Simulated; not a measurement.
The calculation used DFT PBE, scalar-relativistic, plane waves, PAW. All cells share a 420 eV cutoff and Γ-centred k meshes spaced at most about 0.3 Å⁻¹ (about 0.25 or finer for metals, 2π included). Spin is collinear.

Each guess is relaxed in cell and atoms at zero pressure, on a coarse mesh first where it starts far from rest and then on a converged one. The steps can't lower the symmetry of the start, but it can rise. Energies are static (0 K, no zero-point motion).

This guess for RuF3 (collinear spin from parallel moments) isn't its lowest structure:

```xyz
4
Lattice="3.5183 0.0000 0.0000 -1.7592 3.0470 0.0000 0.0000 0.0000 4.4634" Properties=species:S:1:pos:R:3 pbc="T T T"
Ru    0.0000    0.0000    0.0000
F     1.9849    0.0000    0.0000
F    -0.9925    1.7190    0.0000
F     0.7667    1.3280    0.0000
```

Question: What does it relax into?

Answer: P-62m at 12.0 Å³/atom → P-62m at 18.0 Å³/atom. Conventional cell: a = 5.534 Å, c = 2.721 Å. Ru has 3 F at 1.82 Å; F is surrounded by 1 Ru at 1.82 Å.

```
CELL_PARAMETERS angstrom
5.53407 0.00000 0.00000
-2.76703 4.79265 0.00000
0.00000 0.00000 2.72078
ATOMIC_POSITIONS crystal
Ru 0.00000 0.00000 0.00000
F 0.67059 0.00000 0.00000
F 0.00000 0.67059 0.00000
F 0.32941 0.32941 0.00000
```

Question: Compare it with the lowest RuF3 structure at this level.

Answer: It lies 0.40 eV/atom above the lowest of the 5 forms computed, a structure that the Crystallography Open Database (COD) lists, of the AlF3 type. Space group R-3c (No. 167), trigonal, a = 5.091 Å, c = 13.866 Å. Ru is surrounded by 6 F at 2.01 Å; around F lie 2 Ru at 2.01 Å. That form has 13.0 Å³/atom and no gap on its mesh, nor has the guess's end. Counting F atoms around Ru (those within 1.25 times the shortest such distance or 1.15 times the sum of covalent radii), the guess's end has Ru 3 and the lowest form has Ru 6.

No dispersion correction is applied, so the spacing and binding between layers, chains or molecules are poorly described (P-62m), and this can change margins and order among such cells. Another magnetic order may lie lower. Some structure types and database cells were kept out of the candidates from the start, so a known form may be missing.
